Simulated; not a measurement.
**Relaxation: SrCuO2**

input.yaml:

```yaml
crystal:
  lattice:
    - [1.78865567, 8.19119006, 0.0]
    - [1.78865567, -8.19119006, 0.0]
    - [0.0, 0.0, -3.93454076]
  atoms:
    - { symbol: Sr, position: [0.3314, 0.6686, 0.75], spin: 0.0 }
    - { symbol: Sr, position: [0.6686, 0.3314, 0.25], spin: 0.0 }
    - { symbol: Cu, position: [0.061, 0.939, 0.75], spin: 1.0 }
    - { symbol: Cu, position: [0.939, 0.061, 0.25], spin: 1.0 }
    - { symbol: O, position: [0.945, 0.055, 0.75], spin: 0.0 }
    - { symbol: O, position: [0.055, 0.945, 0.25], spin: 0.0 }
    - { symbol: O, position: [0.178, 0.822, 0.75], spin: 0.0 }
    - { symbol: O, position: [0.822, 0.178, 0.25], spin: 0.0 }
kpoints:
  mp_grid: { grid: [5, 5, 5], shift: [0, 0, 0] }
magnetization:
  spin_polarized: true
scf:
  occupations: { method: gaussian, width: 0.0372 }
  lower_state_search: "off"
hamiltonian:
  pseudopotentials: { kind: paw }
  xc: r2scan
  hubbard:
    projectors: all-electron-ortho-atomic
    sites: [{ species: Cu, l: d, u_eff: 5.99 }]
basis:
  ecutwfc: 500
  fft_grid_basis: typed
relax:
  max_steps: 40
  cell: { p_target: 0.0 }
  f_tol: 0.03
output:
  forces: true
  stress: true
  eigenvalues: true
  bader: true
  populations: true
  elf: true
  write_potential: true
  volumetric_format: npy
  dos:
    e_range: [-12, 8]
    de: 0.05
    projected: { site_lists: { Cu: [Cu], O: [O], Sr: [Sr] } }
  write_density: true
checkpoint:
  read: saved_state
```

Run with:

```bash
dft run input.yaml --threads 2 --pin off --max-ram 4096MiB --backend cpu --events-out ev --progress --plain --runs-dir out
```

Origin of the cell: a database entry, scaled a little.

The saved state is a converged single point of the same cell, with its larger moments on Cu3 up, Cu4 up.

Steps («new basis» is an SCF on plane waves selected anew at the same cell):

```csv
step,ΔF (meV/atom),max force component (eV/Å),P (GPa),volume (Å³),SCF iterations,step was
1,0.0,0.344,0.11,115.29,10,accepted
2,-0.9,0.130,1.13,113.48,9,accepted
3,-1.8,0.103,0.31,114.41,8,accepted
4,-2.3,0.044,-0.09,114.74,9,accepted
5,-2.3,0.028,0.17,114.41,9,accepted
6,-2.3,0.001,0.00,114.59,7,accepted
7,-2.3,0.001,0.00,114.59,10,new basis
```

The starting structure.

Space group Cmcm (No. 63); the run's cell has a = 8.384 Å, b = 8.384 Å, c = 3.935 Å, α = 90.00°, β = 90.00°, γ = 155.36°. Shortest distances: Cu–O 1.90 Å, O–Sr 2.51 Å, O–O 2.67 Å, Cu–Cu 2.80 Å, Cu–Sr 3.19 Å, Sr–Sr 3.58 Å.

The relaxed structure.

Space group Cmcm (No. 63); the run's cell has a = 8.418 Å, b = 8.418 Å, c = 3.909 Å, α = 90.00°, β = 90.00°, γ = 155.56°. Shortest distances: Cu–O 1.93 Å, O–Sr 2.49 Å, O–O 2.68 Å, Cu–Cu 2.81 Å, Cu–Sr 3.19 Å, Sr–Sr 3.56 Å.

```xyz
8
Lattice="1.7816 8.2270 0.0000 1.7816 -8.2270 0.0000 0.0000 0.0000 -3.9090" Properties=species:S:1:pos:R:3 pbc="T T T"
Sr    1.7816   -2.7880   -2.9317
Sr    1.7816    2.7880   -0.9772
Cu    1.7816   -7.2165   -2.9317
Cu    1.7816    7.2165   -0.9772
O     1.7816    7.3080   -2.9317
O     1.7816   -7.3080   -0.9772
O     1.7816   -5.2731   -2.9317
O     1.7816    5.2731   -0.9772
```

```yaml
Free_energy_lowered_by: 2.3 meV/atom
Volume_change: -0.61 %
Final_pressure: 0.00 GPa
Relaxation_steps_listed: 7
Site_moments_at_the_end_small_spheres_which_read_low: Cu3 +0.7, Cu4 +0.7 μB
Total_moment: 2.00 μB
```

Caveats: the magnetic state was chosen at the start cell and may not be the lowest after relaxing; the relaxation held the start's symmetry, so the end may be a saddle point.

The run took 3.1 min on 2 threads of Intel(R) Xeon(R) Platinum 8375C CPU @ 2.90GHz (Ice Lake) (shared host), peak memory 1.4 GiB, from a saved density.
